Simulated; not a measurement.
# TiSi (Amm2): a series of runs

Aim: see how the results for TiSi move with the level of theory and the settings. Levels: PBEsol, PBEsol+U. Tasks: density of states.

Program: an electronic-structure code. These are calculated values, not measurements. Logs are shortened: lines on timing, memory, paths and dates and some standing lists are left out, and cuts for length are marked.

## (1) Starting point

It takes space group Amm2 (No. 38, orthorhombic). The conventional cell has a = 3.799 Å, b = 3.613 Å, c = 4.279 Å, α = 90.00°, β = 90.00°, γ = 90.00°. Ti (site symmetry mm2) has 8 Si at 2.62 to 2.90 Å and 4 Ti at 2.80 Å as nearest neighbours. Si (site symmetry mm2) is surrounded by 8 Ti at 2.62 to 2.90 Å and 4 Si at 2.80 Å.

The cell comes from a database or a generator and needn't be the stable form of this composition.

## (2) Density of states, PBEsol

Input file input.yaml:

```yaml
crystal:
  lattice:
    - [3.798949, 0.0, 0.0]
    - [0.0, 1.806697, 2.139481]
    - [0.0, -1.806697, 2.139481]
  atoms:
    - { symbol: Ti, position: [0.0, 0.044836, 0.044836] }
    - { symbol: Si, position: [0.5, 0.556664, 0.556664] }
kpoints:
  mp_grid: { grid: [7, 10, 10] }
scf:
  occupations: { method: fermi_dirac, width: 0.05 }
hamiltonian:
  xc: pbesol
  pseudopotentials: { kind: all_electron, lapw: { basis_error: 0.001 } }
output:
  forces: true
  stress: true
  eigenvalues: true
  dos: { projected: false, de: 0.2, e_range: [-10, 6] }
```

Potentials or basis: all-electron LAPW, scalar-relativistic.

Run with:

```sh
$ dft run input.yaml --threads 1 --pin off --max-ram 3072MiB --backend cpu --events-out ev --progress --plain --runs-dir out
```

The program printed:

```text
Warning: RAYON_NUM_THREADS=1 ignored (pool sized by the plan → 1); use --threads N
LAPW: plane waves up to 7.895 Å⁻¹, error target 1.0e-3 eV per atom; small_component_spin mean_spin; Si in spheres of 1.222 Å, 12 of its electrons in bands, Dirac shells []; Ti in spheres of 1.400 Å, 12 of its electrons in bands, Dirac shells [] (how accurate: hamiltonian.pseudopotentials.lapw.basis_error, Limitations)
Engine: dft, x86_64-unknown-linux-gnu
Pseudopotentials: kind: all_electron
Pseudopotential: Ti, LAPW, valence charge 12, lapw/all_electron/scalar/gaussian/Ti, Koelling and Harmon's equation, gaussian nucleus
Pseudopotential: Si, LAPW, valence charge 12, lapw/all_electron/scalar/gaussian/Si, Koelling and Harmon's equation, gaussian nucleus
Functional definition: PBEsol
  exchange = pbesol_x
  correlation = pbesol_c
Crystal: 2 atoms, lattice volume = 29.369 Å³
Basis set: ecut = 237.45366889470816 eV, 253 PW (Γ), exchange–correlation at level 2
Bands: 16, of which v1, the nominal top of the filled ones, is band 12 counted from 1 (11 counted from 0)
Symmetry: 4 space group operations
Space group: Amm2 (ITA 38), of the structure as read, at distance tolerance 3.1e-5 Å
k-points: 124 of 700 (time reversal used)
Non-local potential: Ti, projectors of the file, none
Non-local potential: Si, projectors of the file, none
Initial density: superposition of atomic densities (chi_scale 0.1, normalization cell, long waves kept (reshape's long-wave potential 0.00 eV rms))
Initial wavefunctions: plane waves of lowest kinetic energy (no species holds an atomic orbital)
Functional: x = pbesol(κ = 0.804, μ = 0.12345679012345678), c = pbesol(β = 0.046)
iter 1 solved again at ethr=7.47e-4 eV; its pass at ethr=1.00e-1 eV (dr2=1.79e-1 eV) is discarded
SCF iter   1: F=—  HF=-31086.954681 eV  |F-HF|=—  |Δ(HF+E_count)|=         —  Δρ=2.37e-2  dr2=1.79e-1  ethr=7.47e-4  ⟨swp⟩=2.7  Hψ=14022  notcnv=0
preconditioner: auto → none  [metal: Δε(μ)=0.033 eV  Ē_g=6.348 eV  σ=0.050 eV  W_gap=0.16  n_scr=6 (ndim 8)  ℏωp=19.4 eV  f_vac=0.000  D(μ)=1.06/eV (n_scr^D=6)  sad-step TF]
SCF iter   2: F=—  HF=-31086.840910 eV  |F-HF|=—  |Δ(HF+E_count)|=   1.14e-1  Δρ=1.76e-2  dr2=2.22e-1  ethr=7.47e-4  ⟨swp⟩=2.5  Hψ=6318  notcnv=0
SCF iter   3: F=—  HF=-31086.822412 eV  |F-HF|=—  |Δ(HF+E_count)|=   1.85e-2  Δρ=1.44e-2  dr2=1.27e-1  ethr=7.47e-4  ⟨swp⟩=3.0  Hψ=6911  notcnv=0
iter 4 solved again at ethr=1.21e-5 eV; its pass at ethr=5.28e-4 eV (dr2=2.89e-3 eV) is discarded
SCF iter   4: F=—  HF=-31086.769090 eV  |F-HF|=—  |Δ(HF+E_count)|=   5.33e-2  Δρ=3.30e-3  dr2=2.88e-3  ethr=1.21e-5  ⟨swp⟩=2.0  Hψ=10216  notcnv=0
SCF iter   5: F=—  HF=-31086.768819 eV  |F-HF|=—  |Δ(HF+E_count)|=         —  Δρ=3.07e-4  dr2=6.35e-5  ethr=1.20e-5  ⟨swp⟩=2.0  Hψ=5748  notcnv=0
the basis was enlarged: its passes take 405.4 KiB over the memory plan, 1 of 1 planned eigensolver slots
SCF iter   6: F=—  HF=-31086.768784 eV  |F-HF|=—  |Δ(HF+E_count)|=   3.50e-5  Δρ=4.33e-5  dr2=5.33e-7  ethr=2.65e-7  ⟨swp⟩=2.3  Hψ=5794  notcnv=0
SCF iter   7: F=—  HF=-31086.768784 eV  |F-HF|=—  |Δ(HF+E_count)|=  9.64e-10  Δρ=1.19e-5  dr2=9.59e-8  ethr=2.22e-9  ⟨swp⟩=2.9  Hψ=6017  notcnv=0
SCF iter   8: F=-31086.768784 eV  HF=-31086.768784 eV  |F-HF|=4.70e-9  |Δ(HF+E_count)|=   4.17e-8  Δρ=2.43e-6  dr2=3.33e-9  ethr=4.00e-10  ⟨swp⟩=2.0  Hψ=5745  notcnv=0
SCF 1 converged in 8 iterations: F = -31086.768784 eV  dr2 = 3.33e-9
SCF converged after 8 iterations
Free energy (F): -31086.768784 eV
Harris-Foulkes:  -31086.768784 eV  (|F-HF|=4.70e-9)
Internal energy: -31086.760089 eV  (E = F + TS)
E sigma→0 (E₀):  -31086.764436 eV
Entropy (-TS):   -0.008695 eV (-4.347 meV/atom)
Fermi energy:    14.227980 eV
--- Per-component energies (eV) ---
  E_band       = -805.760351
  E_kinetic    = 31325.225087
  E_xc         = -1677.120710
  E_electrostatic = -60734.864465  (all electrons and nuclei)
  E_smearing   = -0.008695  (= −TS)
  E_closure    = 0.000000  (closes the sum)
  E_atoms      = -31072.565870  (free atoms, spherical and without spin; not in F)
  Σ components = -31086.768784   (vs F -31086.768784, Δ=0.00e0)
  Basis errors (estimates in eV, not in F): energy 1.3e-4 per atom: plane waves 9.0e-5 (4.6e-5 summed), levels above the bands 7.3e-35, relativity 5.1e-9, radial functions 4.4e-5, core shells 6.6e-8; eigenvalues (radial functions only) 1.5e-6; not estimated: angular momenta, meshes, grids; target (lapw.basis_error) 1.0e-3; muffin-tin radii Si 1.222 Å, Ti 1.400 Å
--- Forces (eV/Å), atoms counted from 1 ---
  atom   1  Ti    -0.00000000     0.00000000     0.04177370
  atom   2  Si     0.00000000    -0.00000000    -0.04177331
  max |Σ_I F_I| component: 3.89e-7 eV/Å
--- Stress (GPa, compression-positive) ---
       -3.811876      -0.000000      -0.000000
       -0.000000      -4.219897       0.000000
       -0.000000       0.000000      -5.401968
  P = ⅓ Tr σ = -4.4779 GPa (-44.779 kbar)
--- Band table (eV; the first three rows and the last of 124) ---
  k-point 0: bands = ["-119.4420", "-75.7622", "-75.7243", "-75.6785", "-42.1684", "-18.6868", "-18.2856", "-18.1709", "2.6221", "11.8922", "12.6820", "13.2047", "15.9068", "16.6220", "17.0846", "19.4123"]
  k-point 1: bands = ["-119.4420", "-75.7623", "-75.7245", "-75.6785", "-42.1619", "-18.6801", "-18.3152", "-18.1916", "2.8225", "12.0457", "12.5357", "13.1858", "16.0984", "16.6615", "16.8648", "18.3419"]
  k-point 2: bands = ["-119.4420", "-75.7628", "-75.7248", "-75.6784", "-42.1448", "-18.6626", "-18.4315", "-18.2054", "3.4132", "12.1959", "12.2956", "12.8889", "16.3977", "16.4800", "16.8786", "16.9868"]
  k-point 123: bands = ["-119.4416", "-75.7656", "-75.7267", "-75.6781", "-42.0358", "-18.7199", "-18.6416", "-18.5833", "9.4488", "10.1227", "11.0718", "11.5030", "15.9063", "16.3985", "17.6077", "18.4180"]
```

It took 43 s on 1 thread of Intel Xeon at 2.50GHz (Skylake/Cascade Lake), shared host; peak memory 0.36 GiB.

What came out:

```yaml
Free_energy: -31086.7688 eV
Pressure: -4.5 GPa
Largest_force: 0.042 eV/Å
Band_gap_on_the_k_mesh: none (metal or under the smearing width)
```

Forces in eV/Å, atoms in the order of the input:
```
Ti   0.000  0.000  0.042
Si   0.000  0.000 -0.042
```

States per cell in windows of 0.5 eV (zero at the Fermi level; states under -8 eV left out):
```
from (eV)  total
     -8.0   0.29
     -7.5   0.19
     -7.0   0.14
     -6.5   0.11
     -6.0   0.14
     -5.5   0.18
     -5.0   0.27
     -4.5   0.54
     -4.0   0.49
     -3.5   0.54
     -3.0   0.90
     -2.5   0.43
     -2.0   0.33
     -1.5   0.58
     -1.0   1.06
     -0.5   0.60
      0.0   0.58
      0.5   0.79
      1.0   0.94
      1.5   1.44
      2.0   1.00
      2.5   0.89
      3.0   0.74
      3.5   1.02
      4.0   0.34
      4.5   0.16
      5.0   0.07
      5.5   0.03
```

## (3) Density of states, PBEsol+U

input.yaml: that of step 2 with these lines changed.

```diff
@@ -15,2 +15,6 @@
   pseudopotentials: { kind: all_electron, lapw: { basis_error: 0.001 } }
+  hubbard:
+    sites: [{ species: Ti, l: d, u_eff: 2 }]
+    double_counting: fll
+    projectors: ortho-atomic
 output:
@@ -20 +24,2 @@
   dos: { projected: false, de: 0.2, e_range: [-10, 6] }
+  hubbard: {}
```

Potentials or basis: all-electron LAPW, scalar-relativistic.

Run with:

```sh
$ dft run input.yaml --threads 1 --pin off --max-ram 3072MiB --backend cpu --events-out ev --progress --plain --runs-dir out
```

It took 52 s on 1 thread of Intel Xeon at 2.50GHz (Skylake/Cascade Lake), shared host; peak memory 0.4 GiB.

The run converged. Its results:

```
Free energy            : -31084.7218 eV
Pressure               : -1.8 GPa
Largest force          : 0.048 eV/Å
Band gap on the k mesh : none (metal or under the smearing width)
```

Forces on the atoms (eV/Å):
```
Ti   0.000  0.000  0.048
Si   0.000  0.000 -0.048
```

Stress tensor (GPa, compression positive):
```
-1.15  0.00  0.00
 0.00 -1.48  0.00
 0.00  0.00 -2.74
```

Levels at points of the mesh, in eV from the Fermi level:
```csv
k point,band 9,band 10,band 11,band 12,band 13,band 14,band 15,band 16
"(0.00, 0.00, 0.00)",-11.76,-2.31,-1.72,-1.33,1.68,2.57,3.07,5.05
"(0.00, 0.00, -0.50)",-7.68,-6.37,-2.74,-0.96,1.96,2.46,4.08,4.68
"(0.00, -0.50, -0.50)",-5.72,-3.91,-1.45,-1.15,-0.59,-0.18,2.96,3.07
```

States per cell in windows of 1 eV (zero at the Fermi level; states under -8 eV left out):
```
from (eV)  total
     -8.0   0.45
     -7.0   0.25
     -6.0   0.36
     -5.0   0.84
     -4.0   1.03
     -3.0   1.27
     -2.0   1.16
     -1.0   1.40
      0.0   1.30
      1.0   2.18
      2.0   2.25
      3.0   1.75
      4.0   0.41
      5.0   0.09
```

Caveat: U is the effective U less J, on atomic orbitals that reach past the spheres; U without spin polarisation on a metal has little footing; the U is typed as a test and isn't derived for this compound.

## (4) Density of states, PBEsol+U

input.yaml: that of step 3 with these lines changed.

```diff
@@ -16,3 +16,3 @@
   hubbard:
-    sites: [{ species: Ti, l: d, u_eff: 2 }]
+    sites: [{ species: Ti, l: d, u_eff: 4 }]
     double_counting: fll
```

Run with:

```sh
$ dft run input.yaml --threads 1 --pin off --max-ram 3072MiB --backend cpu --events-out ev --progress --plain --runs-dir out
```

Run time: 62 s. Hardware: 1 thread of Intel Xeon at 2.50GHz (Skylake/Cascade Lake), shared host; peak memory 0.4 GiB.

Results (log left out):

```yaml
Free_energy: -31082.7644 eV
Pressure: 2.3 GPa
Largest_force: 0.063 eV/Å
Band_gap_on_the_k_mesh: none (metal or under the smearing width)
```

Forces on the atoms (eV/Å):
```
Ti   0.000  0.000  0.063
Si   0.000  0.000 -0.063
```

Stress tensor (GPa, compression positive):
```
3.14 0.00 0.00
0.00 2.96 0.00
0.00 0.00 0.72
```

Levels at points of the mesh, in eV from the Fermi level:
```csv
k point,band 8,band 9,band 10,band 11,band 12,band 13,band 14,band 15,band 16
"(0.00, 0.00, 0.00)",-33.11,-11.87,-2.16,-1.86,-1.81,1.79,2.96,3.53,4.94
"(0.00, 0.00, -0.50)",-33.10,-7.78,-6.51,-2.61,-1.13,2.38,2.76,3.92,4.55
"(0.00, -0.50, -0.50)",-33.52,-5.57,-4.03,-1.57,-0.93,-0.16,-0.04,2.98,3.10
```

States per cell in windows of 1 eV (zero at the Fermi level; states under -8 eV left out):
```csv
from (eV),total
-8.0,0.43
-7.0,0.26
-6.0,0.40
-5.0,0.82
-4.0,0.97
-3.0,1.34
-2.0,1.44
-1.0,1.06
0.0,1.14
1.0,1.83
2.0,2.55
3.0,1.98
4.0,0.42
5.0,0.08
```

Caveat: U is the effective U less J, on atomic orbitals that reach past the spheres; U without spin polarisation on a metal has little footing; the U is typed as a test and isn't derived for this compound.

## (5) Summary

| level | U | gap on the mesh (eV) | pressure (GPa) | largest force (eV/Å) |
| --- | --- | --- | --- | --- |
| PBEsol | - | none | -4.5 | 0.04 |
| PBEsol+U | Ti d U = 2 eV | none | -1.8 | 0.05 |
| PBEsol+U | Ti d U = 4 eV | none | 2.3 | 0.06 |

Alike in all rows: task density of states; potentials or basis all-electron LAPW, scalar-relativistic; no spin polarisation; cell as given; k mesh 7 × 10 × 10; cutoff (eV) 237; smearing fermi-dirac 0.05 eV; basis error allowed 0.001 eV/atom.

Every run on the cell as given and a fine mesh finds a metal. The pressure there spans -4.5 GPa (PBEsol) to 2.3 GPa (PBEsol+U); a positive pressure means that this level wants a larger cell, a negative one a smaller.

Caveats: U is the effective U less J, on atomic orbitals that reach past the spheres (some runs); U without spin polarisation on a metal has little footing (some runs); the U is typed as a test and isn't derived for this compound (some runs).

Compare energies only between runs with the same functional and basis.
